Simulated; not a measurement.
Runs of the program on Li2S. It takes space group Fm-3m (No. 225, cubic). The conventional cell has a = 5.689 Å, b = 5.689 Å, c = 5.689 Å, α = 90.00°, β = 90.00°, γ = 90.00°. S (site symmetry m-3m) has 8 Li at 2.46 Å as nearest neighbours. Li (site symmetry -43m) has 4 S at 2.46 Å as nearest neighbours.

| task | level | cutoff (eV) | basis error allowed | gap on the mesh (eV) | pressure (GPa) | V0 of scaled cells (Å³/atom) | B0 (GPa) |
| --- | --- | --- | --- | --- | --- | --- | --- |
| single point | PBEsol | 167 | 0.001 eV/atom | 3.22 | -0.8 | - | - |
| equation of state | PBE | - | 0.001 eV/atom | - | - | (a) | (b) |
| band structure | PBEsol | 152 | 0.002 eV/atom | 3.22 | -0.8 | - | - |
| equation of state | PBEsol | - | 0.002 eV/atom | - | - | 15.06 | 43 |
| single point | PBE | 167 | 0.001 eV/atom | 3.39 | 0.4 | - | - |
| band structure | LDA | 152 | 0.002 eV/atom | (c) | -2.6 | - | - |
| equation of state | PBEsol | - | 0.001 eV/atom | - | - | 15.06 | 42 |

Alike in all rows: potentials or basis all-electron LAPW, scalar-relativistic; no spin polarisation; cell as given; k mesh 8 × 8 × 8; smearing fermi-dirac 0.05 eV.

**Question.** Estimate the missing entries.

**Answer.** (a) 15.48; (b) 41; (c) 3.17.

A k mesh can miss the band edges.

Not every run made on this cell is shown here.

Wall times with 3 atoms in the input: LDA band structure, 2.2 s; PBE single point, 2.3 s; PBEsol band structure, 2.3 s; PBEsol single point, 2.9 s; PBEsol equation of state (2 runs), 5.2 to 11 s each; PBE equation of state, 13 s. They ran on 2 threads of various AMD EPYC, Arm Neoverse and Intel Xeon processors. This isn't a like-for-like benchmark. The hosts were shared with other jobs. The program was a development build.
